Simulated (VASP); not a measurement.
## Sr2SnO4 under changes of volume

One of the cells (14.294 Å³/atom); the others are scaled copies at fixed shape and fractional positions:

```
CELL_PARAMETERS angstrom
-2.00495 2.00495 6.22295
2.00495 -2.00495 6.22295
2.00495 2.00495 -6.22295
ATOMIC_POSITIONS crystal
Sn 0.00000 0.00000 0.00000
Sr 0.64700 0.64700 0.00000
Sr 0.35300 0.35300 0.00000
O 0.50000 0.00000 0.50000
O 0.00000 0.50000 0.50000
O 0.84700 0.84700 0.00000
O 0.15300 0.15300 0.00000
```

* Program: VASP 6.6.1
* Functional: PBE
* Potentials or basis: VASP PAW PBE potentials, release 64 (Sn_d, Sr_sv, O)
* Cutoff: 520 eV
* k mesh: 9 × 9 × 9
* Occupations: fermi-dirac, width 0.05 eV
* Spin: no spin polarisation

```csv
volume (Å³/atom),energy over the lowest point (meV/atom),pressure (GPa),gap on the mesh (eV),largest force (eV/Å)
13.711,127.04,23.3,3.92,5.009
14.003,88.26,19.0,3.73,4.598
14.294,?,?,?,?
14.878,13.35,8.6,3.20,3.528
15.170,0.00,5.8,3.03,3.219
```

Question: What does the run at 14.294 Å³/atom give?

Answer: Energy over the lowest point 56.86 meV/atom; pressure 15.2 GPa; gap on the mesh 3.55 eV; largest force 4.215 eV/Å.

Worked out: A Birch-Murnaghan fit of order 2 (a polynomial in V^(-2/3)) to the other rows has no minimum within the range. It gives 56.94 meV/atom at 14.294 Å³/atom, against the run's 56.86, and -dE/dV = 15.4 GPa, against 15.2. A straight line through the other rows of the gap, of slope -8.79 eV per unit of ln V, gives 3.55 eV, against the run's 3.55.

Energies are extrapolated to zero smearing.

Caveats: spin-orbit coupling is left out, which moves the levels of the heavy elements; an odd mesh through Γ misses points on the zone boundary, where band edges often lie; forces of over 1 eV/Å show positions far from the minimum, so gaps and moduli don't describe the material at rest.

Time and hardware: 5 timed runs behind this (PBE equation of state; inputs of 7 atoms) took 14 to 17 min of wall time each (median 16 min), on one MPI rank of AMD EPYC 7R43 (Zen 3). Launch command: `mpirun -np 1 vasp_std > vasp.out`. The hosts were shared with other jobs, which can slow a run.
